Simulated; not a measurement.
The system is CrTe2.

```
Te Cr
1.0
     3.86326    0.00000    0.00000
    -1.93163    3.34568    0.00000
     0.00000    0.00000    6.19955
Te Cr
2 1
Cartesian
  1.9316 1.1152 4.6365
  0.0000 2.2305 1.5631
  0.0000 0.0000 3.0998
```

The cell is a database's computed one.

| Item | Value |
| --- | --- |
| Program | unnamed code |
| Task | single point |
| Functional | PBE |
| Potentials or basis | built-in PAW |
| Cutoff | 420 eV (not typed: the program's choice for these potentials) |
| k mesh | 8 × 8 × 5 |
| Occupations | fermi-dirac, width 0.05 eV |
| Spin | collinear spin, ferromagnetic start |
| Starting moments | [0.0, 0.0, 3.0] μB |

On this cell: pressure -0.6 GPa; largest force 0.043 eV/Å; net moment 2.52 μB per cell; site moments Te -0.14; Cr +2.74 μB; band gap on the k mesh none (metal or under the smearing width).

The same run follows on a disturbed copy (atoms moved at random, drawn with an rms of 0.05 Å):

```xyz
3
Lattice="3.8633 0.0000 0.0000 -1.9316 3.3457 0.0000 0.0000 0.0000 6.1996" Properties=species:S:1:pos:R:3 pbc="T T T"
Te    1.9603    1.1416    4.5833
Te    0.0254    2.2168    1.5608
Cr    0.0296    0.0713    3.1113
```

Problem. What does the disturbed cell give?

Solution. The energy (extrapolated to zero smearing) moves by +7.9 meV/atom; pressure 0.3 GPa; largest force 0.509 eV/Å; net moment 2.52 μB per cell; site moments Te -0.13; Cr +2.69 μB; band gap on the k mesh none (metal or under the smearing width).

Forces on the atoms (eV/Å):
```
Te   0.001  0.123  0.316
Te   0.012  0.298 -0.030
Cr  -0.013 -0.421 -0.286
```

Stress tensor (GPa, compression positive):
```
-0.10 -0.02 -0.03
-0.02  0.30 -0.54
-0.03 -0.54  0.70
```

Caveats: a cell with one magnetic atom can't hold antiferromagnetic order, which such compounds often take; this functional lacks dispersion, which binds the layers, so the pressure and a relaxed spacing across them are unreliable (some runs).

Of two timed runs behind this (PBE single point; inputs of 3 atoms), the shorter took 33 s of wall time and the longer 2.8 min, on one thread of Intel Xeon at 2.3 GHz. Launch command: `dft run input.yaml --threads 1 --pin off --max-ram 3584MiB --backend cpu --events-out ev --progress --plain --runs-dir out`. The hosts were shared with other jobs. The program was a development build.
